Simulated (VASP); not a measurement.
Here is a VASP 6.6.1 calculation.

File INCAR:

```
SYSTEM = MgZnO2
ALGO = Fast
EDIFF = 1E-6
ENCUT = 520
GGA = PE
ISIF = 2
ISMEAR = 0
LASPH = .TRUE.
LCHARG = .TRUE.
LELF = .TRUE.
LREAL = .FALSE.
LVHAR = .TRUE.
LWAVE = .FALSE.
NBANDS = 21
NELM = 100
PREC = Accurate
SIGMA = 0.02
```

The input KPOINTS:

```
k-points
0
G
  9 9 6
  0 0 0
```

File POSCAR:

```
MgZnO2
1.0
    3.2988139111      0.0000000000      0.0000000000
   -1.6494069555      2.8568566494      0.0000000000
    0.0000000000      0.0000000000      5.2033671099
Mg Zn O
1 1 2
Direct
    0.3333333333      0.6666666667      0.4968279899
    0.6666666667      0.3333333333      0.0037510575
    0.3333333333      0.6666666667      0.8823873658
    0.6666666667      0.3333333333      0.3890335868
```

Potentials or basis: VASP PAW PBE potentials, release 64 (Mg, Zn, O).

Run with:

```console
$ cat potpaw_PBE.64/Mg/POTCAR potpaw_PBE.64/Zn/POTCAR potpaw_PBE.64/O/POTCAR > POTCAR
$ mpirun -np 1 vasp_std > vasp.out
```

Problem. What does it give for the pressure?

Solution. 0.2 GPa.

Problem. Predict the band gap on the k mesh.

Solution. 1.72 eV, direct.

Forces on the atoms (eV/Å):
```
Mg   0.000  0.000  0.005
Zn   0.000  0.000 -0.007
O    0.000  0.000 -0.062
O    0.000  0.000  0.064
```

Caveat: an odd mesh through Γ misses points on the zone boundary, where band edges often lie.

The PBE single point behind this (4 atoms in its input) took 34 s of wall time on one MPI rank of Intel Xeon 6975P-C (Granite Rapids). The host was shared with other jobs.
